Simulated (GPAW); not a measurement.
Runs of GPAW 26.7.0 on KCl (Sylvite). The structure is cubic, space group Fm-3m (No. 225). Conventional cell: a = 6.293 Å, b = 6.293 Å, c = 6.293 Å, α = 90.00°, β = 90.00°, γ = 90.00°. K (site symmetry m-3m) is surrounded by 6 Cl at 3.15 Å. Around Cl (site symmetry m-3m) lie 6 K at 3.15 Å. 

| level | gap on the mesh (eV) | pressure (GPa) | relaxed volume (Å³/atom) |
| --- | --- | --- | --- |
| PBEsol+D3 | 5.12 | 0.0 | 30.25 |
| PBEsol+D4 | 5.19 | 0.1 | (b) |
| PBEsol+D3(BJ)+ATM | (a) | 0.0 | 28.86 |
| PBEsol+D3(BJ) | 5.30 | 0.0 | 28.71 |
| PBEsol | 5.12 | 0.0 | 30.26 |

Alike in all rows: task relaxation of cell and atoms; potentials or basis PAW data sets generated in the run's folder for this functional, pw; no spin polarisation; cell relaxed; k mesh 7 × 7 × 7; cutoff (eV) 600; smearing fermi-dirac 0.05 eV.

**Question.** Fill in the values left out.

**Answer.** (a) 5.28; (b) 29.61.

Caveats: the real-space grid changes only in steps as the cell moves; an odd mesh through Γ misses points on the zone boundary, where band edges often lie (some runs).

Timing: 5 timed runs behind this (inputs of 2 atoms) needed 22 to 38 s of wall time each (median 31 s), on one thread of Intel Xeon 6975P-C (Granite Rapids). Among them: PBEsol cell relaxation, 22 s; PBEsol+D4 cell relaxation, 38 s. Each time covers all that its run computed. The hosts were shared, so the times are rough.
